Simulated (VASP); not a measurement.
The system is Si.

```
Si
1.0
     0.00000    2.71356    2.71356
     2.71356    0.00000    2.71356
     2.71356    2.71356    0.00000
Si
2
Direct
  0.75000 0.75000 0.75000
  0.50000 0.50000 0.50000
```

Base run:

```yaml
Program: VASP 6.6.1
Functional: PBEsol
Potentials_or_basis: VASP PAW PBE potentials, release 64 (Si)
Cutoff: 250 eV
k_mesh: 7 × 7 × 7
Occupations: fermi-dirac, width 0.02 eV
Spin: no spin polarisation
```

Its results: band gap on the k mesh 0.46 eV, indirect (least direct gap 2.52 eV).

Question: The run is repeated on the same cell with these changes: functional from PBEsol to r2SCAN; cutoff from 250 eV to 520 eV. What comes out?

Answer: Band gap on the k mesh 0.77 eV, indirect (least direct gap 2.76 eV).

r2SCAN gives the wider gap, since meta-GGAs in the generalised Kohn-Sham scheme recover part of the derivative discontinuity.

Caveats: an odd mesh through Γ misses points on the zone boundary, where band edges often lie.

Not every run made on this cell is shown here.

Wall times with 2 atoms in the input: PBEsol single point, 1.4 s; r2SCAN single point, 11 s. They ran on 4 MPI ranks of Intel Xeon Platinum 8488C (Sapphire Rapids). Launch command: `mpirun -np 4 vasp_std > vasp.out`. This isn't a like-for-like benchmark. The hosts were shared with other jobs.
